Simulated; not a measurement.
Space group Pm-3m (No. 221). a = 4.350 Å, b = 4.350 Å, c = 4.350 Å, α = 90.00°, β = 90.00°, γ = 90.00°
```
atom site symmetry x y z
  Ba    1b m-3m  0.5000  0.5000  0.5000
  Pb    1a m-3m  0.0000  0.0000  0.0000
   O    3d    4/mm.m  0.0000  0.5000  0.0000
```

Equation of state of this BaPbO3 structure (not necessarily the ground state), with shape and atoms relaxed at each volume where symmetry leaves them free. It has no gap at any of these volumes. These are results of an electronic-structure code, DFT PBE, scalar-relativistic, plane waves, PAW, not measurements.

Settings: cutoff 420 eV, Γ-centred mesh 8×8×8 on the computed 5-atom cell, Gaussian smearing of 0.10 eV; no spin polarisation.

```
V (Å³/atom) E − E(largest V) (meV/atom) P (GPa)
     14.484                        51.64    17.51
     14.978                         6.72    11.80
     15.472                       -22.05     7.03
     15.966                       -37.39     3.12
     16.459                       -41.78    -0.05
     16.953                       -37.27    -2.65
     17.447                       -25.56    -4.90
     18.105                         0.00    -7.33
```

**Question.** Fit a third-order Birch–Murnaghan equation to E(V).

**Answer.** V0 = 16.44 Å³/atom, B0 = 98 GPa, B0' = 5.5.

Spin-orbit coupling is left out, which matters for the bands of heavy elements.

Symmetry holds off the tilts and polar distortions that many cubic perovskites undergo.

Cost: 8 runs of about 0.66 core-minutes in all, on AMD EPYC 7B13 (Zen 3) (shared hosts).